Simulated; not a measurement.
TiAu, DFT, PBE, all-electron PAW with datasets made for the crystal, scalar-relativistic, run on 1 thread of AMD EPYC 9R45 96-Core Processor (Zen 5) on a shared host.

The cell is COD entry 1510312, as deposited and not checked against the literature; nothing was relaxed. The listed cell was then made from it by scaling, straining or moving an atom.

Command: `dft run input.yaml --threads 1 --pin off --max-ram 2048MiB --backend cpu --events-out ev --progress --plain --runs-dir out`

```yaml
crystal:
  lattice:
    - [3.321099843, 0.0, 0.0]
    - [0.0, 3.321099843, 0.0]
    - [0.0, 0.0, 3.12384]
  atoms:
    - { symbol: Ti, position: [0.5, 0.5, 0.5] }
    - { symbol: Au, position: [0.0, 0.0, 0.0] }
kpoints:
  mp_grid: { grid: [10, 10, 10] }
scf:
  occupations: { method: fermi_dirac, width: 0.08 }
hamiltonian:
  xc: pbe
  pseudopotentials: { kind: all_electron, datasets: crystal }
output:
  forces: true
  stress: true
  eigenvalues: true
  efg: { contact_densities: true }
```

How large is the problem that the program sets up?

126 irreducible k-points, 317 plane waves at Γ, 21 bands.

Estimate the wall time and the peak memory.

8.5 s of wall time for 12 SCF iterations, with a peak of 0.66 GiB. Times on shared machines scatter by tens of per cent.

And the same cell and mesh by LAPW (all electrons), asked for forces, stress, eigenvalues, on the same hardware?

12 s, peak memory 0.61 GiB.
